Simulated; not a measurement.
CaCl2: what symmetry allows forces and stress to be

```yaml
crystal:
  lattice:
    - [0.00000, 3.45394, 3.45394]
    - [3.35329, 0.00000, 3.45394]
    - [3.35329, 3.45394, 0.00000]
  atoms:
    - { symbol: Ca, position: [0.03161, 0.96839, 0.96839] }
    - { symbol: Cl, position: [0.23419, 0.26581, 0.26581] }
    - { symbol: Cl, position: [0.73419, 0.76581, 0.76581] }
```

Computed with DFT PBE, scalar-relativistic, plane waves, PAW.

Plane waves to 420 eV, a k mesh through Γ of 6×6×6 on the computed 3-atom cell and Gaussian smearing (0.02 eV); no spin polarisation.

This distorted cell has space group I4mm, with 8 operations.

Task: Without a calculation: in which directions can each atom feel a force?

Result: A force must be left unchanged by every operation that keeps its atom in place, so it lies in the space that those operations leave fixed. Atoms that the group maps onto each other feel forces of one size.
```json
{"atom": "Ca1", "site symmetry": "4mm", "operations at the site": "8", "equivalent to atom": "1", "allowed force (Cartesian)": "along (1.00, 0.00, 0.00)"}
{"atom": "Cl2", "site symmetry": "2mm.", "operations at the site": "4", "equivalent to atom": "2", "allowed force (Cartesian)": "along (1.00, 0.00, 0.00)"}
{"atom": "Cl3", "site symmetry": "2mm.", "operations at the site": "4", "equivalent to atom": "2", "allowed force (Cartesian)": "along (1.00, 0.00, 0.00)"}
```

That leaves 2 independent force components of 9, tied by 1 condition that the forces sum to zero, so 1 remains. A relaxation in this cell that keeps the symmetry moves the atoms in these directions alone.

Task: And the stress tensor?

Result: It must be invariant under the point group, which leaves 2 independent components: yz, xz, xy vanish; yy = zz.

Task: Do the computed values obey this?

Result: Yes. Forces (eV/Å):
```
Ca1  0.469  0.000  0.000
Cl2 -0.234  0.000  0.000
Cl3 -0.234  0.000  0.000
```

Stress (GPa, compression positive, xx yy zz yz xz xy): 0.67 -1.07 -1.07 0.00 0.00 0.00. The program imposes the same operations on density, forces and stress, so this confirms the analysis and is no independent test of the calculation.

This fluorite-type form isn't the usual stable structure of the compound.

Time and hardware: the PBE single point behind this (3 atoms in its input) needed 3.9 s (wall time) on one thread (processor not recorded). The command was `dft run input.yaml --threads 1 --pin off --max-ram 1331MiB --backend cpu --events-out ev --progress --plain --runs-dir out`. The program was a development build.
